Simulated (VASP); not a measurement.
TiMo: single point with PBEsol

Crystal: TiMo.

```
Ti Mo
1.0
     2.91375    0.00000    0.00000
     0.00000    2.91375    0.00000
     0.00000    0.00000    4.09350
Ti Mo
1 1
Direct
  0.50000 0.50000 0.50000
  0.00000 0.00000 0.00000
```

The cell isn't the ideal one: Ag replaced by Mo, lengths x 1.018, strained and moved within the space group.

- Program: VASP 6.6.1
- Task: single point
- Functional: PBEsol
- Potentials or basis: VASP PAW PBE potentials, release 64 (Ti_sv, Mo_sv)
- Cutoff: 520 eV
- k mesh: 14 × 14 × 10
- Occupations: gaussian, width 0.1 eV
- Spin: no spin polarisation

| Property | Result |
| --- | --- |
| Pressure | -14.0 GPa |
| Band gap on the k mesh | none (metal or under the smearing width) |

Stress tensor (GPa, compression positive):
```
-14.15   0.00   0.00
  0.00 -14.15   0.00
  0.00   0.00 -13.65
```

Levels at points of the mesh, in eV from the Fermi level:
```
           k point  band 9  band 10  band 11  band 12  band 13  band 14  band 15  band 16  band 17  band 18
(0.00, 0.00, 0.00)   -6.36    -3.68    -3.09     0.04     0.04     0.33     2.00     2.17     3.21     3.44
(0.50, 0.00, 0.00)   -2.92    -1.97    -1.81    -1.55    -0.34    -0.16     0.54     1.50     1.65     2.17
(0.50, 0.50, 0.00)   -4.07    -3.21    -2.87    -2.87     3.08     3.08     3.42     3.50     3.67     3.88
(0.00, 0.00, 0.50)   -4.39    -3.67    -2.45    -0.74     0.10     1.05     1.12     1.12     1.85     1.85
(0.50, 0.00, 0.50)   -3.74    -3.40    -0.47    -0.30     0.01     0.51     0.78     1.02     3.46     3.46
(0.50, 0.50, 0.50)   -3.19    -1.80    -1.80    -1.55    -0.36    -0.36     1.32     1.91     3.67     4.08
```

Wall time 96 s on 1 thread of Intel(R) Xeon(R) 6975P-C (Granite Rapids) (shared host), peak memory 0.26 GiB.

Caveat: the PAW data sets were made with another functional, which shifts forces and pressure a little.
